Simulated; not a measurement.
# SiO2: a frozen normal mode, part 2 of 2

This session takes SiO2 and sets out to freeze in mode 4 at growing amplitude.

DFT PBE, scalar-relativistic, plane waves, PAW. The steps go on from the part before.

## 9. At x = -0.090 Å

The input, input.yaml:

```yaml
crystal:
  lattice:
    - [4.34600038, -2.5090480539, 9.5426e-05]
    - [4.34600038, 2.5090480539, 9.5426e-05]
    - [0.0001211938, 0.0, 5.5073455415]
  atoms:
    - { symbol: Si, position: [0.4796749367, -0.000194122, 0.1667498319] }
    - { symbol: Si, position: [0.5232428722, 0.4729613965, 0.4989633893] }
    - { symbol: Si, position: [0.9964014751, 0.5275191483, 0.8342770031] }
    - { symbol: O, position: [0.2423491324, 0.593400459, 0.6936726242] }
    - { symbol: O, position: [0.8346670143, 0.4085112356, 0.6394832642] }
    - { symbol: O, position: [0.5914303309, 0.1489868689, 0.3781892778] }
    - { symbol: O, position: [0.161182052, 0.266888266, 0.0456226798] }
    - { symbol: O, position: [0.4279878425, 0.7320040554, 0.2862916006] }
    - { symbol: O, position: [0.7423902686, 0.8508946255, 0.9567577139] }
basis:
  ecutwfc: 420
kpoints:
  mp_grid: { grid: [6, 6, 4] }
hamiltonian:
  xc: pbe
scf:
  occupations: { method: gaussian, width: 0.05 }
output:
  forces: true
  stress: true
  eigenvalues: true
```

Launch:

```sh
$ dft run input.yaml --threads 2 --pin off --max-ram 5120MiB --backend cpu --events-out ev --progress --plain --runs-dir out
```

The program printed (excerpt; [...] marks lines left out):

```text
Warning: RAYON_NUM_THREADS=2 ignored (pool sized by the plan → 2); use --threads N
[...]
Pseudopotentials: kind: paw
Pseudopotential: Si, paw, valence charge 4, recommended cutoff 420 eV (normal), Si.paw
Pseudopotential: O, paw, valence charge 6, recommended cutoff 420 eV (normal), O.paw
Functional definition: PBE
[...]
Crystal: 9 atoms, lattice volume = 120.108 Å³
Basis set: ecut = 420 eV, 2365 PW (Γ), exchange–correlation on 72×72×80 points (8 copies of the dense FFT grid, shifted against one another)
Bands: 33, of which v1, the nominal top of the filled ones, is band 24 counted from 1 (23 counted from 0)
Symmetry: 1 space group operations
Space group: P1 (ITA 1), of the structure as read, at distance tolerance 4.9e-5 Å
k-points: 76 of 144 (time reversal used)
[...]
SCF iter   6: F=-5322.208780 eV  HF=-5322.208780 eV  |F-HF|=4.91e-8  |Δ(HF+E_count)|=   3.82e-7  Δρ=1.03e-5  dr2=9.26e-8  ethr=2.08e-10  ⟨swp⟩=9.9  Hψ=12378  notcnv=0
[...]
SCF converged after 6 iterations
Free energy (F): -5322.208780 eV
[...]
E sigma→0 (E₀):  -5322.208780 eV
Fermi energy:    4.861134 eV
[...]
--- Forces (eV/Å), atoms counted from 1 ---
  atom   1  Si    -0.02875392     0.01589013     0.00353084
  atom   2  Si     0.03405296     0.02428787     0.03062121
  atom   3  Si    -0.00411861    -0.04164383    -0.03344536
  atom   4  O     -0.00289734    -0.07199190     0.02450977
  atom   5  O      0.05974513     0.03194901    -0.02641553
  atom   6  O      0.00720450     0.04350402    -0.03645414
  atom   7  O     -0.03529740    -0.01967432    -0.05346952
  atom   8  O      0.00682378     0.04098281     0.06347692
[...]
--- Stress (GPa, compression-positive) ---
       -0.033883      -0.594203       0.481091
       -0.594203      -0.559895       0.987305
        0.481104       0.987308      -0.360569
  P = ⅓ Tr σ = -0.3181 GPa (-3.181 kbar)
--- Band table (eV; the first three rows and the last of 76) ---
[...]
```

Wall time 15 s (2 threads of Arm Neoverse V1, shared host); peak memory 0.47 GiB.

## 10. At x = 0.060 Å

The input, input.yaml:

```yaml
crystal:
  lattice:
    - [4.34600038, -2.5090480539, 9.5426e-05]
    - [4.34600038, 2.5090480539, 9.5426e-05]
    - [0.0001211938, 0.0, 5.5073455415]
  atoms:
    - { symbol: Si, position: [0.473758287, 0.000332828, 0.1666135741] }
    - { symbol: Si, position: [0.5239741587, 0.4785563289, 0.5006910738] }
    - { symbol: Si, position: [1.0021956033, 0.5214456563, 0.8327018692] }
    - { symbol: O, position: [0.2653870321, 0.5805031953, 0.7139147869] }
    - { symbol: O, position: [0.8465068711, 0.4184526739, 0.6195462835] }
    - { symbol: O, position: [0.5815862817, 0.1643905401, 0.3686720218] }
    - { symbol: O, position: [0.1558640142, 0.2494584453, 0.0349359973] }
    - { symbol: O, position: [0.405237937, 0.7517108427, 0.2994423966] }
    - { symbol: O, position: [0.7443558649, 0.8360848675, 0.9634770736] }
basis:
  ecutwfc: 420
kpoints:
  mp_grid: { grid: [6, 6, 4] }
hamiltonian:
  xc: pbe
scf:
  occupations: { method: gaussian, width: 0.05 }
output:
  forces: true
  stress: true
  eigenvalues: true
```

Launch:

```sh
$ dft run input.yaml --threads 2 --pin off --max-ram 5120MiB --backend cpu --events-out ev --progress --plain --runs-dir out
```

The program printed (excerpt; [...] marks lines left out):

```text
[...]
SCF converged after 6 iterations
Free energy (F): -5322.216454 eV
[...]
E sigma→0 (E₀):  -5322.216454 eV
Fermi energy:    4.848412 eV
[...]
--- Forces (eV/Å), atoms counted from 1 ---
  atom   1  Si     0.00891647    -0.00750884     0.00209875
  atom   2  Si    -0.00855630     0.00092021     0.00350686
  atom   3  Si    -0.00043745     0.00699351    -0.00621236
  atom   4  O     -0.02513131     0.01742641    -0.05064881
  atom   5  O     -0.02542994     0.01633090     0.04970616
  atom   6  O     -0.00975680    -0.01368599     0.01126474
  atom   7  O      0.03691954     0.00656191     0.00668886
  atom   8  O      0.01076164    -0.03837876    -0.00952264
[...]
--- Stress (GPa, compression-positive) ---
       -0.347692       0.473583      -0.299970
        0.473583       0.127479      -0.630615
       -0.299960      -0.630616      -0.148449
  P = ⅓ Tr σ = -0.1229 GPa (-1.229 kbar)
--- Band table (eV; the first three rows and the last of 76) ---
[...]
```

Wall time 15 s (2 threads of Arm Neoverse V1, shared host); peak memory 0.47 GiB.

## 11. Point x = -0.030 Å

The input, input.yaml:

```yaml
crystal:
  lattice:
    - [4.34600038, -2.5090480539, 9.5426e-05]
    - [4.34600038, 2.5090480539, 9.5426e-05]
    - [0.0001211938, 0.0, 5.5073455415]
  atoms:
    - { symbol: Si, position: [0.4773082768, 1.6658e-05, 0.1666953288] }
    - { symbol: Si, position: [0.5235353868, 0.4751993694, 0.4996544631] }
    - { symbol: Si, position: [0.9987191264, 0.5250897515, 0.8336469496] }
    - { symbol: O, position: [0.2515642923, 0.5882415535, 0.7017694893] }
    - { symbol: O, position: [0.839402957, 0.4124878109, 0.6315084719] }
    - { symbol: O, position: [0.5874927112, 0.1551483374, 0.3743823754] }
    - { symbol: O, position: [0.1590548369, 0.2599163377, 0.0413480068] }
    - { symbol: O, position: [0.4188878803, 0.7398867703, 0.291551919] }
    - { symbol: O, position: [0.7431765071, 0.8449707223, 0.9594454578] }
basis:
  ecutwfc: 420
kpoints:
  mp_grid: { grid: [6, 6, 4] }
hamiltonian:
  xc: pbe
scf:
  occupations: { method: gaussian, width: 0.05 }
output:
  forces: true
  stress: true
  eigenvalues: true
```

Launch:

```sh
$ dft run input.yaml --threads 2 --pin off --max-ram 5120MiB --backend cpu --events-out ev --progress --plain --runs-dir out
```

The program printed (excerpt; [...] marks lines left out):

```text
[...]
SCF converged after 6 iterations
Free energy (F): -5322.220782 eV
[...]
E sigma→0 (E₀):  -5322.220782 eV
Fermi energy:    4.849700 eV
[...]
--- Forces (eV/Å), atoms counted from 1 ---
  atom   1  Si    -0.00587971     0.00398764     0.00030590
  atom   2  Si     0.00877704     0.00635917     0.00521087
  atom   3  Si    -0.00238123    -0.01074294    -0.00520158
  atom   4  O      0.00335907    -0.01650271     0.01309643
  atom   5  O      0.01628224     0.00336762    -0.01268840
  atom   6  O      0.00318878     0.01140921    -0.01063280
  atom   7  O     -0.01352666    -0.00589296    -0.01296548
  atom   8  O      0.00011418     0.01552089     0.01510707
[...]
--- Stress (GPa, compression-positive) ---
        0.107412      -0.213805       0.155900
       -0.213805      -0.092556       0.324767
        0.155914       0.324768      -0.008687
  P = ⅓ Tr σ = 0.0021 GPa (0.021 kbar)
--- Band table (eV; the first three rows and the last of 76) ---
[...]
```

Run time: 14 s. Hardware: 2 threads of Arm Neoverse V1, shared host; peak memory 0.47 GiB.

## 12. At x = 0.105 Å

The input, input.yaml:

```yaml
crystal:
  lattice:
    - [4.34600038, -2.5090480539, 9.5426e-05]
    - [4.34600038, 2.5090480539, 9.5426e-05]
    - [0.0001211938, 0.0, 5.5073455415]
  atoms:
    - { symbol: Si, position: [0.4719832921, 0.000490913, 0.1665726967] }
    - { symbol: Si, position: [0.5241935447, 0.4802348086, 0.5012093791] }
    - { symbol: Si, position: [1.0039338417, 0.5196236088, 0.8322293291] }
    - { symbol: O, position: [0.272298402, 0.5766340162, 0.7199874357] }
    - { symbol: O, position: [0.8500588282, 0.4214351054, 0.6135651893] }
    - { symbol: O, position: [0.578633067, 0.1690116414, 0.365816845] }
    - { symbol: O, position: [0.1542686028, 0.2442294991, 0.0317299925] }
    - { symbol: O, position: [0.3984129654, 0.757622879, 0.3033876354] }
    - { symbol: O, position: [0.7449455438, 0.8316419401, 0.9654928815] }
basis:
  ecutwfc: 420
kpoints:
  mp_grid: { grid: [6, 6, 4] }
hamiltonian:
  xc: pbe
scf:
  occupations: { method: gaussian, width: 0.05 }
output:
  forces: true
  stress: true
  eigenvalues: true
```

Launch:

```sh
$ dft run input.yaml --threads 2 --pin off --max-ram 5120MiB --backend cpu --events-out ev --progress --plain --runs-dir out
```

The program printed (excerpt; [...] marks lines left out):

```text
Warning: RAYON_NUM_THREADS=2 ignored (pool sized by the plan → 2); use --threads N
[...]
[... 4 set-up lines as earlier in the session ...]
[...]
Crystal: 9 atoms, lattice volume = 120.108 Å³
Basis set: ecut = 420 eV, 2365 PW (Γ), exchange–correlation on 72×72×80 points (8 copies of the dense FFT grid, shifted against one another)
Bands: 33, of which v1, the nominal top of the filled ones, is band 24 counted from 1 (23 counted from 0)
[... 2 set-up lines as earlier in the session ...]
k-points: 76 of 144 (time reversal used)
[...]
SCF iter   6: F=-5322.204056 eV  HF=-5322.204056 eV  |F-HF|=2.00e-8  |Δ(HF+E_count)|=   3.95e-7  Δρ=1.02e-5  dr2=9.58e-8  ethr=2.08e-10  ⟨swp⟩=9.9  Hψ=12472  notcnv=0
[...]
SCF converged after 6 iterations
Free energy (F): -5322.204056 eV
[...]
E sigma→0 (E₀):  -5322.204056 eV
Fermi energy:    4.849531 eV
[...]
--- Forces (eV/Å), atoms counted from 1 ---
  atom   1  Si     0.00623850    -0.00931637     0.00624001
  atom   2  Si    -0.00643258     0.00694728     0.01687226
  atom   3  Si     0.00163911     0.00204909    -0.02393017
  atom   4  O     -0.05866768     0.01958331    -0.11123477
  atom   5  O     -0.04234872     0.04715144     0.10742334
  atom   6  O     -0.01973293    -0.01819495     0.01687974
  atom   7  O      0.07461201     0.00981626    -0.00058896
  atom   8  O      0.02661294    -0.07784076    -0.00273784
[...]
--- Stress (GPa, compression-positive) ---
       -0.870968       0.866516      -0.509305
        0.866515       0.021631      -1.081945
       -0.509297      -1.081945      -0.526744
  P = ⅓ Tr σ = -0.4587 GPa (-4.587 kbar)
--- Band table (eV; the first three rows and the last of 76) ---
[...]
```

It took 14 s on 2 threads of Arm Neoverse V1, shared host; peak memory 0.47 GiB.

## 13. Results of the scan

All points in order; energies are free energies above the reference cell:

```
 x (Å)  ΔE (meV/cell)  force along the mode (eV/Å)  pressure (GPa)  gap on the mesh (eV)
-0.120           24.6                        0.435            -0.6                  5.59
-0.090           13.4                        0.310            -0.3                  5.62
-0.060            5.8                        0.198            -0.1                  5.65
-0.030            1.4                        0.097             0.0                  5.68
 0.000            0.0                        0.000             0.0                  5.69
 0.030            1.4                       -0.096             0.0                  5.68
 0.060            5.8                       -0.195            -0.1                  5.66
 0.090           13.2                       -0.302            -0.3                  5.64
 0.105           18.2                       -0.360            -0.5                  5.63
 0.120           24.0                       -0.422            -0.6                  5.61
```

## 14. Outcome

This closing draws on all 2 parts.

| quantity | value |
| --- | --- |
| harmonic wavenumber of the mode | 114 cm⁻¹ |
| the same from the force at an amplitude of 0.030 Å | 115 cm⁻¹ |

In words: The force at the smallest amplitude gives 115 cm⁻¹ against 114 cm⁻¹ from the phonon run, so the curve is close to a parabola there. No sampled point lies below the undisturbed cell. The gap on the mesh stays between 5.59 and 5.69 eV.
